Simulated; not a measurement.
# A family in space group Fm-3m

Method: DFT, PBE, all-electron LAPW, scalar-relativistic.

All cells have space group Fm-3m and are held fixed (conventional cell and sites). Prototypes and MP cells are computed structures that needn't be known or stable phases of these compounds. Gaps are the smallest over the k mesh and a high-symmetry path; Bader charges come from PAW runs of the same cells. Open d or f shells run without spin or U come out metallic where the real compound may not be. Semilocal functionals give too small gaps and can close them; gaps under 0.4 eV may also close off the mesh. Rows with a moment start ferromagnetic; other orders may lie lower, and can open a gap.

No spin–orbit coupling, which matters for the heavy atoms here.

Semilocal functionals without a Hubbard term describe localised f shells poorly; where the shell is localised, the real material differs.

ThN: a = 5.15 Å, b = 5.15 Å, c = 5.15 Å; Th 4b (0.500 0.000 0.000), N 4a (0.000 0.000 0.000); 10×10×10 mesh, smearing 0.03 eV, COD 1538279, reported
GdN: a = 5.00 Å, b = 5.00 Å, c = 5.00 Å; Gd 4a (0.000 0.000 0.000), N 4b (0.500 0.000 0.000); 11×11×11 mesh, smearing 0.05 eV, COD 9008638, reported
FeN: a = 4.03 Å, b = 4.03 Å, c = 4.03 Å; Fe 4a (0.000 0.000 0.000), N 4b (0.500 0.000 0.000); 14×14×14 mesh, smearing 0.05 eV, rocksalt type, relaxed by us
CrN: a = 4.14 Å, b = 4.14 Å, c = 4.14 Å; Cr 4a (0.000 0.000 0.000), N 4b (0.500 0.000 0.000); 14×14×14 mesh, smearing 0.05 eV, COD 1010974, reported
VN: a = 4.13 Å, b = 4.13 Å, c = 4.13 Å; V 4a (0.000 0.000 0.000), N 4b (0.500 0.000 0.000); 14×14×14 mesh, smearing 0.08 eV, COD 9008765, reported
HfN: a = 4.52 Å, b = 4.52 Å, c = 4.52 Å; Hf 4a (0.000 0.000 0.000), N 4b (0.500 0.000 0.000); 10×10×10 mesh, smearing 0.03 eV, COD 1539063, reported

| compound | P (GPa) | gap (eV) | cell moment (μB) | Bader charges (e) |
| --- | --- | --- | --- | --- |
| ThN | 2.5 | none | unpolarised run | – |
| GdN | -1.3 | none | 7.0 | Gd +1.76, N -1.76 |
| FeN | -0.2 | none | 1.8 | Fe +1.25, N -1.25 |
| VN | -2.4 | none | 0.0 | V +1.62, N -1.62 |
| HfN | 5.5 | none | unpolarised run | Hf +1.93, N -1.93 |

Problem. Predict the row of CrN (spin-polarised from parallel starts).

Solution. P (GPa): 0.2, gap (eV): none, cell moment (μB): 2.5, Bader charges (e): Cr +1.49, N -1.49.

Cost: 11 timed runs behind this (inputs of 2 atoms) needed 11 to 82 s of wall time each (median 30 s), on one thread of Intel Xeon Platinum 8488C (Sapphire Rapids), where recorded. Launch command of the longest: `dft run input.yaml --threads 1 --pin off --max-ram 3072MiB --backend cpu --events-out ev --progress --plain --runs-dir out`. Some hosts were shared, and the program was a development build.
